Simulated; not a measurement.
# AgRhO2: the cell at several levels of theory

One table from this session's results is given with a row withheld; the runs are named, their logs left out.

Program: an electronic-structure code. PAW datasets, plane waves, zero pressure. The values are computed, spin-unpolarised, and not measurements.

## The cell

The symmetry is R-3m (No. 166, trigonal); conventional cell a = 3.118 Å, c = 18.999 Å, 13.33 Å³ an atom. Ag has 2 O at 2.15 Å; Rh has 6 O at 2.07 Å; O has 3 Rh at 2.07 Å and 1 Ag at 2.15 Å.

The structure in full:

Space group R-3m:H (No. 166). a = 3.118 Å, b = 3.118 Å, c = 18.999 Å, α = 90.00°, β = 90.00°, γ = 120.00°
```
atom  site  symmetry       x       y       z
  Ag    3a       -3m  0.0000  0.0000  0.0000
  Rh    3b       -3m  0.6667  0.3333  0.8333
   O    6c        3m  0.0000  0.0000  0.8870
```

Set-up of the first run:

The input, input.yaml:

```yaml
crystal:
  lattice:
    - [1.5592178274, 0.9002148324, 6.33312221]
    - [-1.5592178274, 0.9002148324, 6.33312221]
    - [0.0, -1.8004296647, 6.33312221]
  atoms:
    - { symbol: Ag, position: [0.0, 0.0, 0.0] }
    - { symbol: Rh, position: [0.5, 0.5, 0.5] }
    - { symbol: O, position: [0.886975, 0.886975, 0.886975] }
    - { symbol: O, position: [0.113025, 0.113025, 0.113025] }
kpoints:
  mp_grid: { grid: [8, 8, 8] }
hamiltonian:
  xc: pbe
scf:
  occupations: { method: fermi_dirac, width: 0.02 }
relax:
  f_tol: 0.005
  cell: {}
output:
  write_density: true
  write_potential: true
  elf: true
  volumetric_format: npy
```

Started as:

```bash
dft run input.yaml --threads 2 --pin off --max-ram 2211MiB --backend cpu --events-out ev --progress --plain --runs-dir out
```

Among the steps run: Relaxation with PBE; Relaxation with r2SCAN; PBEsol: cell and atoms; LDA: cell and atoms; Relaxing with HSE06.

One table of the session follows, with a row left open; its other results are not shown here.

It belongs to the step «The cells side by side». 

| level | a (Å) | c (Å) | volume (Å³/atom) |
| --- | --- | --- | --- |
| PBE | 3.106 | 18.852 | 13.125 |
| r2SCAN | 3.074 | 18.686 | 12.747 |
| PBEsol | 3.054 | 18.576 | 12.500 |
| LDA | 3.024 | 18.340 | 12.105 |
| HSE06 | ? | ? | ? |

Q: Estimate the row for HSE06 from the others.

As computed: a (Å): 3.080; c (Å): 18.526; volume (Å³/atom): 12.680. In the column «a (Å)» it lies between r2SCAN (3.074) and PBE (3.106).

What this shows: From the start to the first minimum the volume moved by -1.6 %. The volume runs from LDA (least) to PBE (most), a spread of 8.4 %, or 2.7 % in length if all axes shared it alike. The meshes differ: PBE 8×8×8, r2SCAN 8×8×8, PBEsol 8×8×8, LDA 8×8×8, HSE06 6×6×6.

Wall time of the runs with 4 atoms in the input: LDA relaxation, 18 s; PBEsol relaxation, 19 s; PBE relaxation, 23 s; r2SCAN relaxation, 38 s; HSE06 relaxation, 6.6 min. They ran on 2 threads of Arm Neoverse V1. Each time covers all that its run computed. The hosts were shared with other jobs. The program was a development build.
